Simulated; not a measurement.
How much do the gradients of ScF3 depend on the method?

Cell: a COD entry (perhaps calculated rather than measured), ions relaxed with PBE at fixed cell.

```cif
data_ScF3
_symmetry_space_group_name_H-M 'R-3c:H'
_symmetry_Int_Tables_number 167
_cell_length_a 5.2444
_cell_length_b 5.2444
_cell_length_c 14.1092
_cell_angle_alpha 90.000
_cell_angle_beta 90.000
_cell_angle_gamma 120.000
loop_
_atom_site_label
_atom_site_type_symbol
_atom_site_symmetry_multiplicity
_atom_site_Wyckoff_symbol
_atom_site_fract_x
_atom_site_fract_y
_atom_site_fract_z
Sc Sc 6 b 0.0000 0.0000 0.0000
F F 18 e 0.9550 0.2883 0.9167
```

One atom of each set is listed; the run and its k-mesh use a cell of 8 atoms with edges of 5.59, 5.59, 5.59 Å.

First run. Level of theory: DFT, PBE, plane waves and PAW, scalar-relativistic, 420 eV cutoff, Γ-centred 8×8×8 k-points, Fermi–Dirac smearing 0.01 eV.

```json
{"site": "Sc", "V_zz (10²¹ V/m²)": "-0.38", "η": "0.00"}
{"site": "F", "V_zz (10²¹ V/m²)": "5.37", "η": "0.21"}
```

Second run. The same atoms and settings, except that the functional is r2SCAN and the cutoff is 500 eV.

**Question.** Given the first result, estimate the second.

**Answer.** 

```csv
site,V_zz,η,change of V_zz
Sc,-0.36,0.00,+0.02
F,5.14,0.22,-0.23
```

The largest change of V_zz is on F, from 5.37 to 5.14. In per cent, |V_zz| changes by -4 on F (all sites that start above 0.5).

Run times: of two timed runs behind this (inputs of 8 atoms), the shorter took 52 s of wall time and the longer 59 s, on one thread of Arm Neoverse V1. Launch command: `dft run input.yaml --threads 1 --pin off --max-ram 3072MiB --backend cpu --events-out ev --progress --plain --runs-dir out`. The hosts were shared, so the times are rough. The program was a development build.
